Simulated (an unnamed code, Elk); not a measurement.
How settings move the results for Ga

```xyz
1
Lattice="-1.3844 1.3844 2.3112 1.3844 -1.3844 2.3112 1.3844 1.3844 -2.3112" Properties=species:S:1:pos:R:3 pbc="T T T"
Ga    0.0000    0.0000    0.0000
```

The cell is the one relaxed in the Materials Project (mp-140), not relaxed further here; entries there can be hypothetical.

Sphere radii of the base run: Ga 2.40 bohr.

Level of theory: DFT, PBE, all-electron APW+lo, Dirac cores, scalar-relativistic bands in Elk 11.2.3 with local patches.

Settings: a Γ-centred 14×14×14 k mesh, Fermi–Dirac smearing of 0.0272 eV, R·Kmax = 8 on the mean sphere radius, lmax = 10, no spin polarisation; the unnamed code's LAPW agrees with Elk's plain run of this crystal in finding no gap (where the two part, Elk's levels and gaps are left out). One setting is then changed at a time.

```csv
rgkmax,free energy less the base's (meV/atom),Vzz Ga (10²¹ V/m²),Ga 1s below the Fermi level (eV),charge in the sphere of Ga (e),loops,basis size at Γ
8.0 (base),0.0,2.75,10222.73,29.614,16,80
4,3713,2.76,10221.30,29.540,15,30
5.5,881,2.67,10222.42,29.591,15,42
6.5,242,2.73,10222.65,29.607,16,54
8.5,-19.0,2.75,10222.74,29.615,16,108
```

Wall-clock: unnamed code, 36 s, on one thread of Arm Neoverse N1 (where recorded). Some hosts were shared, and the unnamed code was a development build.
